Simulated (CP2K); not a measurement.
**MnO under changes of volume**

One of the cells (10.999 Å³/atom); the others are scaled copies at fixed shape and fractional positions:

```
CELL_PARAMETERS angstrom
3.14508 0.00000 0.00000
1.57254 2.72372 0.00000
1.57254 0.90791 2.56795
ATOMIC_POSITIONS crystal
Mn 0.00000 0.00000 0.00000
O 0.50000 0.50000 0.50000
```

The cell is a database's computed one.

* Program: CP2K 2026.2
* Functional: LDA
* Potentials or basis: GTH_POTENTIALS Mn GTH-PADE-q15, O GTH-PADE-q6; TZVP-MOLOPT-PBE-GTH basis
* Density cutoff: 8163 eV
* k mesh: 10 × 10 × 10
* Occupations: fermi-dirac, width 0.05 eV
* Spin: collinear spin, ferromagnetic start
* Starting moments: [4.0, 0.0] μB

```csv
volume (Å³/atom),energy over the lowest point (meV/atom),pressure (GPa),moment (μB per cell)
10.339,0.00,-7.8,4.60
10.559,12.01,-9.5,4.68
10.779,25.20,-10.7,4.76
10.999,40.75,-12.8,4.80
11.219,?,?,?
11.439,81.26,-16.4,4.85
11.659,104.46,-17.6,4.89
```

Problem. What does the run at 11.219 Å³/atom give?

Solution. Energy over the lowest point 59.74 meV/atom; pressure -14.9 GPa; moment 4.82 μB per cell.

Worked out: A Birch-Murnaghan fit of order 3 (a polynomial in V^(-2/3)) to the other rows has no minimum within the range. It gives 59.68 meV/atom at 11.219 Å³/atom, against the run's 59.74, and -dE/dV = -14.4 GPa, against -14.9. A parabola through the other rows of the moment, of slope 0.15 μB per Å³/atom there, gives 4.84 μB, against the run's 4.82.

Energies are extrapolated to zero smearing.

Caveats: the basis of atomic orbitals isn't converged, which shifts pressures, moduli and gaps; a cell with one magnetic atom can't hold antiferromagnetic order, which such compounds often take.

Run times: 7 timed runs behind this (LDA single point; inputs of 2 atoms) needed 2 to 5.1 min of wall time each (median 2.6 min), on 2 threads of AMD EPYC 9R45 (Zen 5). Launch command: `OMP_NUM_THREADS=2 cp2k.psmp -i mno_eos.inp -o mno_eos.out`. The hosts were shared, so the times are rough.
